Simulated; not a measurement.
Input and command of a calculation (plane waves; scalar-relativistic PAW potentials unless the input names others):

```yaml
crystal:
  lattice:
    - [3.6802650036, 0.0, 0.0]
    - [0.0, 3.6802650036, 0.0]
    - [0.0, 0.0, 10.7503394937]
  atoms:
    - { symbol: Zn, position: [0.0025500272, 2.4909e-06, -0.0003212353] }
    - { symbol: Zn, position: [0.5025500272, 0.5000024909, 0.4996787647] }
    - { symbol: Cl, position: [0.0025500272, 0.5000024909, 0.1263885817] }
    - { symbol: Cl, position: [0.0025500272, 0.5000024909, 0.6263885817] }
    - { symbol: Cl, position: [0.4872498638, -1.24545e-05, 0.3748963597] }
    - { symbol: Cl, position: [0.5025500272, 2.4909e-06, 0.8729689477] }
basis:
  ecutwfc: 420
kpoints:
  mp_grid: { grid: [6, 6, 2] }
hamiltonian:
  xc: pbe
  dispersion: d3bj
scf:
  occupations: { method: gaussian, width: 0.05 }
  max_iter: 60
output:
  forces: true
  eigenvalues: true
  stress: true
magnetization:
  spin_polarized: [1, 2]
```

```bash
dft run input.yaml --threads 1 --pin off --max-ram 2560MiB --backend cpu --events-out ev --progress --plain --runs-dir out
```

Task: What will the program do with this input?

Result: The program refuses it, because of a value of the wrong type (magnetization.spin_polarized: not typed → [1, 2]). Without that key it is accepted.

Abridged log:
```
Error: YAML parse error: error: line 28 column 19: expected string scalar
  --> <input>:28:19
   |
26 |   stress: true
27 | magnetization:
28 |   spin_polarized: [1, 2]
   |                   ^ expected string scalar
```